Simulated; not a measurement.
Crystal: TiAs.

```xyz
4
Lattice="3.6802 0.0000 0.0000 -1.8401 3.1871 0.0000 0.0000 0.0000 6.0237" Properties=species:S:1:pos:R:3 pbc="T T T"
As    0.0000    2.1248    1.5059
As    1.8401    1.0624    4.5178
Ti    0.0000    0.0000    0.0000
Ti    0.0000    0.0000    3.0118
```

The cell is a database's computed one.

Base run:

| Quantity | Value |
| --- | --- |
| Program | unnamed code |
| Functional | BLYP |
| Potentials or basis | built-in PAW |
| Cutoff | 420 eV |
| Density cutoff | 1680 eV |
| k mesh | 8 × 8 × 5 |
| Occupations | fermi-dirac, width 0.05 eV |
| Spin | no spin polarisation |

Its results: band gap on the k mesh none (metal or under the smearing width); pressure 6.6 GPa.

Problem. The run is repeated on the same cell with these changes: functional from BLYP to LDA. What comes out?

Solution. Band gap on the k mesh none (metal or under the smearing width); pressure -6.8 GPa.

LDA binds more tightly than BLYP, so the same cell stands under less pressure.

Caveats: the PAW data sets come from PBE, with cores solved anew for the run's functional, which leaves a small shift of forces and pressure; the potentials were made for another functional, which shifts forces and pressure (some runs).

Not every run made on this cell is shown here.

Wall times with 4 atoms in the input: BLYP band structure, 7.5 s; LDA band structure, 11 s. They ran on one thread of Intel Xeon at 2.3 GHz. Launch command: `dft run input.yaml --threads 1 --pin off --max-ram 3584MiB --backend cpu --events-out ev --progress --plain --runs-dir out`. Each time covers all that its run computed. The hosts were shared with other jobs. The program was a development build.
